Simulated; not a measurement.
TbHg:

```
Hg Tb
1.0
     3.67800    0.00000    0.00000
     0.00000    3.67800    0.00000
     0.00000    0.00000    3.67800
Hg Tb
1 1
Direct
  0.00000 0.00000 0.00000
  0.50000 0.50000 0.50000
```

Alike in all runs: program unnamed; functional PBE; potentials or basis built-in PAW; cutoff 420 eV (not typed: the program's choice for these potentials); k mesh 6 × 6 × 6; occupations fermi-dirac, width 0.05 eV.

Question: Only the start or the spin constraint differs. Which run ends lowest in energy?
A. collinear spin, ferromagnetic start of up to 9 μB; fixed moment 9
B. collinear spin, ferromagnetic start of up to 4.5 μB; fixed moment 4.5
C. collinear spin, ferromagnetic start of up to 1.5 μB; fixed moment 1.5
D. collinear spin, ferromagnetic start of up to 6 μB; fixed moment 6
E. collinear spin, ferromagnetic start of up to 7.5 μB; fixed moment 7.5
F. collinear spin, ferromagnetic start of up to 3 μB; fixed moment 3

Answer: D.

```tsv
start	free energy over the lowest (meV/atom)	net moment (μB)	site or absolute moments (μB)	gap
collinear spin, ferromagnetic start of up to 3 μB; fixed moment 3	954.2	3.00	Hg -0.44; Tb +4.59	-
collinear spin, ferromagnetic start of up to 9 μB; fixed moment 9	947.5	9.00	Hg +0.43; Tb +7.23	-
collinear spin, ferromagnetic start of up to 4.5 μB; fixed moment 4.5	249.7	4.50	Hg -0.24; Tb +5.28	-
collinear spin, ferromagnetic start of up to 6 μB; fixed moment 6	0.0	6.00	Hg +0.00; Tb +5.85	-
collinear spin, ferromagnetic start of up to 1.5 μB; fixed moment 1.5	1743.6	1.50	Hg -0.12; Tb +1.87	-
collinear spin, program default start; fixed moment 0	2594.6	0.00	-	-
collinear spin, ferromagnetic start of up to 12 μB; fixed moment 12	4752.0	12.00	Hg +0.97; Tb +8.96	-
collinear spin, ferromagnetic start of up to 7.5 μB; fixed moment 7.5	249.2	7.50	Hg +0.22; Tb +6.52	-
```

All polarised runs hold their moment fixed, so the table maps the energy against it. A still lower state may exist.

Caveats: the magnetic or orbital state may not be the lowest; the total moment is fixed, so each spin has its own Fermi level; without U or exact exchange the f levels are misplaced, which can close gaps and shift moments and volumes.

Run times: 8 timed runs behind this (PBE single point; inputs of 2 atoms) needed 3 to 5.8 s of wall time each (median 3.5 s), on 2 threads of Arm Neoverse V1. Launch command: `dft run input.yaml --threads 2 --pin off --max-ram 5632MiB --backend cpu --events-out ev --progress --plain --runs-dir out`. The hosts were shared, so the times are rough. The program was a development build.
